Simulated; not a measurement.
The system is BaTiO3.

```
Ba Ti O
1.0
     2.82767   -4.89766    0.00000
     5.65534    0.00000    0.00000
     2.82767   -1.63255    4.63546
Ba Ti O
2 2 6
Direct
  0.91779 0.96775 0.97384
  0.57743 0.65456 0.34893
  0.85544 0.70465 0.78241
  0.22545 0.19420 0.34593
  0.10784 0.46592 0.94252
  0.52682 0.06235 0.36076
  0.62665 0.39895 0.01957
  0.86137 0.04878 0.56098
  0.50458 0.98890 0.05292
  0.81793 0.53523 0.54825
```

Base run:

```yaml
Program: an electronic-structure code
Functional: PBE
Potentials_or_basis: built-in PAW
Cutoff: "420 eV (not typed: the program's choice for these potentials)"
k_mesh: 10 × 10 × 10
Occupations: fermi-dirac, width 0.05 eV
Spin: no spin polarisation
```

Its results: band gap on the k mesh 0.37 eV, indirect (least direct gap 0.44 eV); pressure 64.7 GPa; largest force 20.279 eV/Å.

The run is repeated on the same cell with these changes: cutoff from 420 eV (not typed: the program's choice for these potentials) to 250 eV; k mesh from 10 × 10 × 10 to 6 × 6 × 6. What comes out?

Band gap on the k mesh 0.35 eV, indirect (least direct gap 0.41 eV); pressure 65.4 GPa; largest force 20.409 eV/Å.

Caveats: the pressure on the cell as given is tens of GPa; spin-orbit coupling is left out, which moves the levels of the heavy elements; forces of over 1 eV/Å show positions far from the minimum, so gaps and moduli don't describe the material at rest; the pressure holds a Pulay correction of +78.2 GPa for the finite cutoff (some runs); the cutoff lies under the one recommended for these potentials (some runs).

A k mesh can miss the band edges.

Timing: of two timed runs behind this (PBE single point; inputs of 10 atoms), the shorter took 13 s of wall time and the longer 1.9 min, on 4 threads of Arm Neoverse V2. Launch command: `dft run input.yaml --threads 4 --pin off --max-ram 11264MiB --backend cpu --events-out ev --progress --plain --runs-dir out`. The hosts were shared, so the times are rough. The program was a development build.
